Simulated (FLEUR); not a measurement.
# NiO2: band structure with LDA

The system is NiO2.

```
Ni O
1.0
     2.79878    0.00000    0.00000
    -1.39939    2.42382    0.00000
     0.00000    0.00000    4.61827
Ni O
1 2
Cartesian
  0.0000 0.0000 2.3091
  0.0000 1.6159 1.3576
  1.3994 0.8079 3.2607
```

The cell comes from a database or a generator and needn't be the stable form of this composition.

```json
{
 "Program": "FLEUR MaX-R8.1 (later development tree)",
 "Task": "band structure",
 "Functional": "LDA",
 "Potentials or basis": "all-electron",
 "Basis": "FLAPW",
 "Kmax": "5.27 1/bohr",
 "k mesh": "11 × 11 × 6",
 "Occupations": "fermi-dirac, width 0.05 eV",
 "Spin": "collinear spin, ferromagnetic start",
 "Starting moments": "[1.0, 0.0, 0.0] μB",
 "Gmax": "16.3 1/bohr",
 "Muffin-tin radii": "Ni 1.86, O 1.42 bohr",
 "lmax": "Ni 8, O 8",
 "lnonsphr": "Ni 8, O 8",
 "Local orbitals a species": "Ni 5, O 3",
 "Max iterations": "60",
 "Mixing factor": "0.05",
 "Mixer": "Anderson",
 "Mixer history": "15",
 "Density convergence": "1e-05 me/bohr^3"
}
```

```json
{
 "Band gap on the k mesh": "0.82 eV, indirect (least direct gap 1.09 eV)",
 "Band gap along the path": "0.98 eV, indirect (least direct gap 1.27 eV)",
 "Net moment": "0.00 μB per cell",
 "Valence electrons inside the program's atomic spheres": "Ni 15.92; O 4.47 (radii Ni 1.86, O 1.42 bohr)"
}
```

Levels at the corners of the path, in eV from the valence-band top:
Spin up:
| point | band 11 | band 12 | band 13 | band 14 | band 15 | band 16 | band 17 | band 18 | band 19 | band 20 |
| --- | --- | --- | --- | --- | --- | --- | --- | --- | --- | --- |
| Γ | -2.13 | -1.14 | -1.14 | -0.81 | -0.43 | 2.11 | 2.11 | 7.43 | 10.80 | 14.52 |
| M | -2.84 | -2.26 | -1.72 | -1.67 | -1.02 | 1.50 | 2.06 | 12.18 | 13.01 | 13.66 |
| K | -3.54 | -2.81 | -1.80 | -0.73 | -0.73 | 1.22 | 1.22 | 13.59 | 14.54 | 14.54 |
| Γ | -2.13 | -1.14 | -1.14 | -0.81 | -0.43 | 2.11 | 2.11 | 7.43 | 10.80 | 14.52 |
| A | -2.13 | -2.13 | -1.18 | -1.18 | -0.11 | 2.16 | 2.16 | 9.59 | 9.61 | 13.80 |
| L | -2.75 | -1.72 | -1.70 | -1.63 | -1.10 | 1.51 | 1.98 | 11.40 | 12.55 | 14.52 |
| H | -3.45 | -3.09 | -1.79 | -0.83 | -0.83 | 1.52 | 1.52 | 13.21 | 14.47 | 15.47 |
| A | -2.13 | -2.13 | -1.18 | -1.18 | -0.11 | 2.16 | 2.16 | 9.59 | 9.61 | 13.80 |
| L | -2.75 | -1.72 | -1.70 | -1.63 | -1.10 | 1.51 | 1.98 | 11.40 | 12.55 | 14.52 |
| M | -2.84 | -2.26 | -1.72 | -1.67 | -1.02 | 1.50 | 2.06 | 12.18 | 13.01 | 13.66 |
| K | -3.54 | -2.81 | -1.80 | -0.73 | -0.73 | 1.22 | 1.22 | 13.59 | 14.54 | 14.54 |
| H | -3.45 | -3.09 | -1.79 | -0.83 | -0.83 | 1.52 | 1.52 | 13.21 | 14.47 | 15.47 |
Spin down:
| point | band 13 | band 14 | band 15 | band 16 | band 17 | band 18 |
| --- | --- | --- | --- | --- | --- | --- |
| Γ | -1.14 | -0.81 | -0.43 | 2.11 | 2.11 | 7.43 |
| M | -1.72 | -1.67 | -1.02 | 1.50 | 2.06 | 12.18 |
| K | -1.80 | -0.73 | -0.73 | 1.22 | 1.22 | 13.59 |
| Γ | -1.14 | -0.81 | -0.43 | 2.11 | 2.11 | 7.43 |
| A | -1.18 | -1.18 | -0.11 | 2.16 | 2.16 | 9.59 |
| L | -1.70 | -1.63 | -1.10 | 1.51 | 1.98 | 11.40 |
| H | -1.79 | -0.83 | -0.83 | 1.52 | 1.52 | 13.21 |
| A | -1.18 | -1.18 | -0.11 | 2.16 | 2.16 | 9.59 |
| L | -1.70 | -1.63 | -1.10 | 1.51 | 1.98 | 11.40 |
| M | -1.72 | -1.67 | -1.02 | 1.50 | 2.06 | 12.18 |
| K | -1.80 | -0.73 | -0.73 | 1.22 | 1.22 | 13.59 |
| H | -1.79 | -0.83 | -0.83 | 1.52 | 1.52 | 13.21 |

Core levels (eV from the Fermi level):
| atom | levels |
| --- | --- |
| 1 Ni | 1s1/2 -8186.2, 2s1/2 -972.6, 2p1/2 -848.6, 2p3/2 -831.2 |
| 2 O | 1s1/2 -501.9 |
| 3 O | 1s1/2 -501.9 |

It took 7.4 min on 1 thread of Arm Neoverse V2, on a shared host, peak memory 0.09 GiB.

LDA gaps usually lie below the measured ones, often by a third to a half.
